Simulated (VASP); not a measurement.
ErS, 2 atoms in the cell. The structure is cubic, space group Fm-3m (No. 225). Conventional cell: a = 5.442 Å, b = 5.442 Å, c = 5.442 Å, α = 90.00°, β = 90.00°, γ = 90.00°. Around Er (site symmetry m-3m) lie 6 S at 2.72 Å. S (site symmetry m-3m) has 6 Er at 2.72 Å as nearest neighbours. 

- Program: VASP 6.6.1
- Task: single point
- Functional: PBE
- Potentials or basis: VASP PAW PBE potentials, release 64 (Er, S)
- Cutoff: 500 eV
- k mesh: 8 × 8 × 8
- Occupations: gaussian, width 0.1 eV
- Spin: collinear spin, ferromagnetic start
- Starting moments: [3.0, 0.0] μB
- Further INCAR settings: ALGO = Normal; EDIFF = 1.00e-06

Potentials or basis: VASP PAW PBE potentials, release 64 (Er, S).

The run is started by

```console
$ python run.py
```

Hardware: 1 thread of Intel(R) Xeon(R) Platinum 8488C (Sapphire Rapids), on a shared host.

Problem. How long does it take, and how much memory?

Solution. Run time: 58 s on 1 thread of Intel(R) Xeon(R) Platinum 8488C (Sapphire Rapids) (shared host), peak memory 0.2 GiB. Counts: scf iterations 18, k points 29.
